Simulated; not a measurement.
Calculated with an electronic-structure code: Th2SbN2, settings compared

Run with:

```bash
dft run input.yaml --threads 1 --pin off --max-ram 2560MiB --backend cpu --events-out ev --progress --plain --runs-dir out
```

Input:

```yaml
crystal:
  lattice:
    - [0.0, 4.016376, 0.0]
    - [4.016376, 0.0, 0.0]
    - [2.008188, 2.008188, -6.730332]
  atoms:
    - { symbol: "N", position: [0.25, 0.75, 0.5] }
    - { symbol: "N", position: [0.75, 0.25, 0.5] }
    - { symbol: Sb, position: [0.0, 0.0, 0.0] }
    - { symbol: Th, position: [0.344, 0.344, 0.312] }
    - { symbol: Th, position: [0.656, 0.656, 0.688] }
  symmetry: { tolerance: 0.0003 }
kpoints:
  mp_grid: { grid: [5, 5, 5], shift: [0, 0, 0] }
magnetization:
  spin_polarized: false
scf:
  occupations: { method: fermi_dirac }
hamiltonian:
  pseudopotentials: { kind: paw }
  xc: r2scan
basis:
  ecutwfc: 500
output:
  forces: true
  stress: true
  eigenvalues: true
```

Origin of the cell: a database entry, scaled a little.

The smearing width isn't typed, so it takes its default of 0.1 eV.

Output of this run (shortened):

```
SCF iter   1: F=—  HF=-33766.210284 eV  Δρ=1.03e-2  dr2=1.80e-1  dr2_τ=2.18e-1
SCF iter   2: F=—  HF=-33766.342209 eV  Δρ=4.86e-3  dr2=2.02e-2  dr2_τ=4.96e-3  defer=2
SCF iter   3: F=—  HF=-33766.342714 eV  Δρ=1.99e-3  dr2=3.94e-3  dr2_τ=5.43e-4  defer=2
SCF iter   4: F=—  HF=-33766.343547 eV  Δρ=7.74e-4  dr2=4.84e-4  dr2_τ=4.25e-5  defer=2
SCF iter   5: F=—  HF=-33766.343727 eV  Δρ=1.98e-4  dr2=5.70e-5  dr2_τ=1.84e-6  defer=2
SCF iter   6: F=—  HF=-33766.343748 eV  Δρ=3.34e-5  dr2=1.19e-6  dr2_τ=2.07e-8  defer=2
SCF iter   7: F=—  HF=-33766.343749 eV  Δρ=1.01e-5  dr2=1.62e-7  dr2_τ=5.89e-9  defer=2
SCF iter   8: F=-33766.343750 eV  HF=-33766.343750 eV  Δρ=1.69e-6  dr2=3.02e-9  dr2_τ=8.54e-11
SCF 1 converged in 8 iterations: F = -33766.343750 eV  dr2 = 3.02e-9
SCF converged after 8 iterations
Free energy (F): -33766.343750 eV
Harris-Foulkes:  -33766.343750 eV  (|F-HF|=2.55e-9)
Internal energy: -33766.280898 eV  (E = F + TS)
E sigma→0 (E₀):  -33766.312324 eV
Entropy (-TS):   -0.062852 eV (-12.570 meV/atom)
Fermi energy:    12.070673 eV
--- Per-component energies (eV) ---
  E_band       = -151.147719
  E_kinetic    = 921.676986
  E_local      = -2683.450851  (includes V_loc(G=0)·N_el)
  E_nonlocal   = 768.081264
  E_hartree    = 1051.901829
  E_xc         = -994.093166
  E_vxc        = -664.672849  (∫ρ·V_xc dr)
  E_paw        = -29010.862096  (= ΣΔE_a)
  E_vpaw       = -632.865255  (= ΣTr[D̂ρ^β])
  E_aug_tail   = 0.000034  (compensation charges beyond the density's cutoff)
  E_vtau       = 36.279190  (kinetic-family band-sum trace: ∫τ·v_τ [+ j·A + Jᵃ·Aᵃ] dr)
  E_ewald      = -3820.277404
  E_core_change = 0.742506  (= ΣΔE_core)
  E_smearing   = -0.062852  (= −TS)
  Σ components = -33766.343750   (vs F -33766.343750, Δ=0.00e0)
--- Forces (eV/Å), atoms counted from 1 ---
  atom   1  N      0.000000     0.000000    -0.000000
  atom   2  N     -0.000000     0.000000     0.000000
  atom   3  Sb     0.000000     0.000000     0.000000
  atom   4  Th     0.000000     0.000000    -2.552833
  atom   5  Th    -0.000000     0.000000     2.552833
  max |Σ_I F_I| component: 0.0 eV/Å
--- Stress (GPa, compression-positive) ---
       -1.270277       0.000000       0.000000
        0.000000      -1.270277       0.000000
        0.000000       0.000000      -2.985283
  P = ⅓ Tr σ = -1.8419 GPa (-18.419 kbar)
```

The same input was run again with these changes:

1. `scf.eigensolver.kind` default → davidson
2. `hamiltonian.hubbard` default → { sites: [{ species: Th, l: f, u_eff: 4.0 }], double_counting: fll }; `scf.algorithm` default → density_mixing
3. `basis.ecutwfc` 500 → "400 eV"; `crystal.symmetry` { tolerance: 0.0003 } → { detect: false }
4. `scf.mixing` default → { algorithm: broyden, beta: 1.0, ndim: 1, preconditioner: none }; `scf.max_iter` default → 75

```json
{"run": "base", "end": "converged", "SCF iterations": "8", "P (GPa)": "-1.84", "max force component (eV/Å)": "2.553", "moment (μB)": "–", "ΔE(σ→0) (meV/atom)": "0"}
{"run": "1", "end": "converged", "SCF iterations": "9", "P (GPa)": "-1.84", "max force component (eV/Å)": "2.553", "moment (μB)": "–", "ΔE(σ→0) (meV/atom)": "0.00"}
{"run": "2", "end": "converged", "SCF iterations": "10", "P (GPa)": "1.51", "max force component (eV/Å)": "2.128", "moment (μB)": "–", "ΔE(σ→0) (meV/atom)": "–"}
{"run": "3", "end": "converged", "SCF iterations": "8", "P (GPa)": "-1.81", "max force component (eV/Å)": "2.547", "moment (μB)": "–", "ΔE(σ→0) (meV/atom)": "5.11"}
{"run": "4", "end": "converged", "SCF iterations": "51", "P (GPa)": "-1.84", "max force component (eV/Å)": "2.553", "moment (μB)": "–", "ΔE(σ→0) (meV/atom)": "0.00"}
```

Energies are compared only where functional, datasets, charge and starting cell are the same.

Caveats of the base run: no moments, though an odd count or open d shells may carry them; no spin-orbit coupling, though heavy elements are present; the database entry stands far from equilibrium and may be faulty; the k mesh is coarse if the cell is a metal.

Run 3: the cutoff lies below the datasets' advice.

Time of the base run: 7.4 s on 1 thread of Intel(R) Xeon(R) Platinum 8488C (Sapphire Rapids), on a shared host, peak memory 0.67 GiB, from the program's own first density.
